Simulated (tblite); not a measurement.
# K4BeAs2 with GFN2-xTB from a Python script

These are simulated results from tblite 0.8.0, not measurements. The cell began as a measured structure and was relaxed with r2SCAN in plane waves (unnamed code). All runs are without spin polarisation.

The symmetry is R-3m (No. 166, trigonal); conventional cell a = 5.675 Å, c = 25.861 Å, 34.35 Å³ an atom. K has 3 As at 3.42 Å and 3 Be at 3.46 Å; K has 4 As at 3.32–3.47 Å; Be has 2 As at 2.07 Å and 6 K at 3.46 Å; As has 1 Be at 2.07 Å and 7 K at 3.32–3.47 Å.

tblite solves periodic systems at the zone centre alone, so the script builds a cluster of 2×2×1 conventional cells (84 atoms), which folds in a coarse mesh of k points.

Input script:

```python
import json
from ase import Atoms
from ase.build import make_supercell
from ase.units import Bohr, GPa, Hartree
from tblite.interface import Calculator

atoms = Atoms(['K', 'K', 'K', 'K', 'Be', 'As', 'As'],
              cell=[[2.83745923, 1.63820785, 8.62046965], [-2.83745923, 1.63820785, 8.62046965], [0.0, -3.2764157, 8.62046965]],
              scaled_positions=[[0.376025526, 0.376025526, 0.376025526], [0.623974474, 0.623974474, 0.623974474], [0.208539032, 0.208539032, 0.208539032], [0.791460968, 0.791460968, 0.791460968], [0.0, 0.0, 0.0], [0.080021645, 0.080021645, 0.080021645], [0.919978355, 0.919978355, 0.919978355]],
              pbc=True)
cluster = make_supercell(atoms, [[2, -2, 0], [0, 2, -2], [1, 1, 1]])
calc = Calculator('GFN2-xTB', cluster.numbers, cluster.positions / Bohr, lattice=cluster.cell[:] / Bohr, periodic=cluster.pbc)
calc.set('temperature', 0.02 / Hartree)
calc.set('max-iter', 150)
res = calc.singlepoint()
levels = res.get('orbital-energies') * Hartree
nv = round(res.get('orbital-occupations').sum() / 2)
cells = len(cluster) // len(atoms)
out = {'energy_per_cell': res.get('energy') * Hartree / cells, 'homo': levels[nv - 1], 'lumo': levels[nv],
       'stress': (-res.get('virial') * Hartree / cluster.get_volume() / GPa).tolist(), 'charges': res.get('charges')[:len(atoms)].tolist(), 'electrons': 2 * nv / cells}
json.dump(out, open('results.json', 'w'))
for key, value in out.items():
    print(key, value)
```

Command: `python run.py`. It took 11 s on 1 thread of Arm Neoverse V2 (shared host), peak memory 0.12 GiB.

The log:

```
------------------------------------------------------------
  cycle        total energy    energy error   density error
------------------------------------------------------------
      1     -63.38744427258  -6.3805819E+01   7.3358533E-01
      2     -26.48228063577   3.6905164E+01   1.3662334E+00
      3     -52.37037993975  -2.5888099E+01   7.2569181E-01
      4     -55.68262405276  -3.3122441E+00   5.9156879E-01
      5     -35.95678200236   1.9725842E+01   4.4484497E-01
      6     -55.71778890779  -1.9761007E+01   4.6498685E-01
      7     -58.59390066868  -2.8761118E+00   3.5206481E-01
      8     -56.49900321316   2.0948975E+00   3.6347806E-01
      9     -52.83604252055   3.6629607E+00   4.5872936E-01
     10     -58.15401833075  -5.3179758E+00   3.7502898E-01
     11     -58.22496871669  -7.0950386E-02   3.6397440E-01
     12     -62.97315790684  -4.7481892E+00   3.2455080E-01
     13     -65.00656947919  -2.0334116E+00   2.6828814E-01
     14     -68.67609954209  -3.6695301E+00   1.9659638E-01
     15     -72.12295014587  -3.4468506E+00   1.5958049E-01
     16     -72.72692829115  -6.0397815E-01   1.6152750E-01
     17     -72.35263327221   3.7429502E-01   1.7321394E-01
     18     -72.17411793179   1.7851534E-01   1.8127071E-01
     19     -72.22552562099  -5.1407689E-02   1.8100501E-01
     20     -72.37813030036  -1.5260468E-01   1.8079713E-01
     21     -72.42104769218  -4.2917392E-02   1.7714417E-01
     22     -72.69563839348  -2.7459070E-01   1.6203191E-01
     23     -72.65636629638   3.9272097E-02   1.6321984E-01
     24     -72.76238032512  -1.0601403E-01   1.5394136E-01
     25     -72.75707500289   5.3053222E-03   1.5276865E-01
     26     -72.75070183639   6.3731665E-03   1.5373635E-01
     27     -72.74304076534   7.6610711E-03   1.5311652E-01
     28     -72.53538988128   2.0765088E-01   1.5507484E-01
     29     -72.21085475009   3.2453513E-01   1.5944285E-01
     30     -72.22746168345  -1.6606933E-02   1.5928075E-01
     31     -72.15654745760   7.0914226E-02   1.5876289E-01
     32     -72.17025535539  -1.3707898E-02   1.5547027E-01
     33     -72.22103646114  -5.0781106E-02   1.5238206E-01
     34     -72.37947538920  -1.5843893E-01   1.4265416E-01
     35     -72.76463766808  -3.8516228E-01   1.1845388E-01
     36     -72.78170163547  -1.7063967E-02   1.1763687E-01
     37     -72.65898328018   1.2271836E-01   1.2301371E-01
     38     -72.64464234242   1.4340938E-02   1.2248852E-01
     39     -72.70644770707  -6.1805365E-02   1.2016153E-01
     40     -72.84342909463  -1.3698139E-01   1.1488547E-01
     41     -72.92585138024  -8.2422286E-02   1.1175626E-01
     42     -72.92302871961   2.8226606E-03   1.1278567E-01
     43     -72.91902566973   4.0030499E-03   1.1296423E-01
     44     -72.96734455353  -4.8318884E-02   1.0662758E-01
     45     -72.94930332475   1.8041229E-02   1.0610078E-01
     46     -72.94606973996   3.2335848E-03   1.0626977E-01
     47     -72.93065521932   1.5414521E-02   1.0621641E-01
     48     -72.92229729296   8.3579264E-03   1.0577148E-01
     49     -72.91032998785   1.1967305E-02   1.0620649E-01
     50     -72.85728332872   5.3046659E-02   1.0838741E-01
[... 5 lines left out ...]
     56     -72.80721892751   4.2231073E-02   1.1149140E-01
     57     -72.83670328538  -2.9484358E-02   1.1097398E-01
     58     -72.90056528454  -6.3861999E-02   1.0761180E-01
     59     -72.90306108002  -2.4957955E-03   1.0774970E-01
     60     -72.88467446851   1.8386612E-02   1.1021795E-01
     61     -72.95517595414  -7.0501486E-02   1.0521032E-01
     62     -73.06121465036  -1.0603870E-01   9.6960881E-02
     63     -73.06940603613  -8.1913858E-03   9.6336916E-02
     64     -73.06533665276   4.0693834E-03   9.6028323E-02
     65     -73.12994746574  -6.4610813E-02   9.0584542E-02
     66     -73.17119706732  -4.1249602E-02   8.7650438E-02
     67     -73.16639659039   4.8004769E-03   8.7961243E-02
     68     -73.14873682114   1.7659769E-02   8.8786621E-02
     69     -73.14929933122  -5.6251008E-04   8.8678493E-02
     70     -73.16142516107  -1.2125830E-02   8.7828612E-02
     71     -73.19301151742  -3.1586356E-02   8.5900049E-02
     72     -73.22263111375  -2.9619596E-02   8.4454709E-02
     73     -73.23131203944  -8.6809257E-03   8.4119075E-02
     74     -73.23037296396   9.3907548E-04   8.4135305E-02
     75     -73.24652056396  -1.6147600E-02   8.3187212E-02
     76     -73.27215096751  -2.5630404E-02   8.1980636E-02
     77     -73.30095260109  -2.8801634E-02   8.0456719E-02
     78     -73.30036945401   5.8314708E-04   7.9968344E-02
     79     -73.27355265419   2.6816800E-02   8.1338265E-02
     80     -73.33800873745  -6.4456083E-02   7.7993131E-02
     81     -73.34852066804  -1.0511931E-02   7.6900328E-02
     82     -73.34857165553  -5.0987493E-05   7.6905388E-02
     83     -73.30135205513   4.7219600E-02   7.9431716E-02
     84     -73.34796790691  -4.6615852E-02   7.7070051E-02
     85     -73.30759046171   4.0377445E-02   7.8968330E-02
     86     -73.36542801630  -5.7837555E-02   7.5421344E-02
     87     -73.44194293490  -7.6514919E-02   7.0119288E-02
     88     -73.44298415548  -1.0412206E-03   6.9543256E-02
     89     -73.44675382891  -3.7696734E-03   6.9147397E-02
     90     -73.45112092806  -4.3670991E-03   6.8992832E-02
     91     -73.45024002984   8.8089822E-04   6.9096998E-02
     92     -73.42068421660   2.9555813E-02   6.8697469E-02
     93     -73.50698824536  -8.6304029E-02   6.1688232E-02
     94     -73.50449862123   2.4896241E-03   6.1952169E-02
     95     -73.51451431122  -1.0015690E-02   6.0638698E-02
     96     -73.57664687586  -6.2132565E-02   5.4766154E-02
     97     -73.60958878311  -3.2941907E-02   5.1245841E-02
     98     -73.60569388185   3.8949013E-03   5.1290299E-02
     99     -73.60378592841   1.9079534E-03   5.1393265E-02
    100     -73.62526816932  -2.1482241E-02   4.9219303E-02
    101     -73.64474621723  -1.9478048E-02   4.6781632E-02
    102     -73.66180339106  -1.7057174E-02   4.4918491E-02
    103     -73.66172581175   7.7579311E-05   4.4925029E-02
    104     -73.67805671068  -1.6330899E-02   4.3217105E-02
    105     -73.69539329260  -1.7336582E-02   4.1182277E-02
    106     -73.68305196859   1.2341324E-02   4.1813990E-02
    107     -73.62440505219   5.8646916E-02   4.6780810E-02
    108     -73.63100564051  -6.6005883E-03   4.5742389E-02
    109     -73.65493444688  -2.3928806E-02   4.3290545E-02
    110     -73.65632021571  -1.3857688E-03   4.3215654E-02
    111     -73.65283658849   3.4836272E-03   4.3521340E-02
    112     -73.63439719107   1.8439397E-02   4.4633487E-02
    113     -73.66620564299  -3.1808452E-02   4.0873724E-02
    114     -73.66474013300   1.4655100E-03   4.1030012E-02
    115     -73.66358753349   1.1525995E-03   4.1126264E-02
    116     -73.67181953740  -8.2320039E-03   3.9956056E-02
    117     -73.70366755303  -3.1848016E-02   3.5955048E-02
    118     -73.71737356104  -1.3706008E-02   3.4234294E-02
    119     -73.71200760440   5.3659566E-03   3.4784179E-02
    120     -73.72915061639  -1.7143012E-02   3.2612301E-02
    121     -73.75455258230  -2.5401966E-02   2.9130722E-02
    122     -73.76614189474  -1.1589312E-02   2.7195753E-02
    123     -73.77383747139  -7.6955767E-03   2.5856600E-02
    124     -73.77346872323   3.6874817E-04   2.5927460E-02
    125     -73.77886356832  -5.3948451E-03   2.4953462E-02
    126     -73.78887794129  -1.0014373E-02   2.3112991E-02
    127     -73.80036723570  -1.1489294E-02   2.0681719E-02
    128     -73.80616993112  -5.8026954E-03   1.9335038E-02
    129     -73.80128031835   4.8896128E-03   2.0269969E-02
    130     -73.80493225492  -3.6519366E-03   1.9458702E-02
    131     -73.80903289428  -4.1006394E-03   1.8592635E-02
    132     -73.81132053792  -2.2876436E-03   1.8036226E-02
    133     -73.81351979976  -2.1992618E-03   1.7579521E-02
    134     -73.81208392811   1.4358716E-03   1.7918451E-02
    135     -73.81394429021  -1.8603621E-03   1.7566335E-02
    136     -73.81161553220   2.3287580E-03   1.8194947E-02
    137     -73.81123537626   3.8015594E-04   1.8024558E-02
    138     -73.81044775005   7.8762621E-04   1.7897471E-02
    139     -73.81031491605   1.3283400E-04   1.7968101E-02
    140     -73.80674456201   3.5703540E-03   1.8649812E-02
    141     -73.80908445180  -2.3398898E-03   1.7929631E-02
    142     -73.81135150809  -2.2670563E-03   1.7203016E-02
    143     -73.81146026521  -1.0875712E-04   1.7200736E-02
    144     -73.81108699517   3.7327004E-04   1.7130080E-02
    145     -73.81299877930  -1.9117841E-03   1.6644163E-02
    146     -73.81352353289  -5.2475358E-04   1.6709820E-02
    147     -73.81666408310  -3.1405502E-03   1.6029165E-02
    148     -73.81657163027   9.2452826E-05   1.6048958E-02
    149     -73.81758611795  -1.0144877E-03   1.5820931E-02
    150     -73.82324059605  -5.6544781E-03   1.4504195E-02
------------------------------------------------------------

 total:                                  10.342 sec
tblite.exceptions.TBLiteRuntimeError: SCF not converged in 150 cycles
```

The self-consistent cycle didn't converge within its limit, so this run gives no property of the crystal.

xTB was fitted mostly to molecules, and a small cluster samples few k points, so gaps, pressures and kinks along a curve can be far from a solid's.

Spin-orbit coupling is left out.
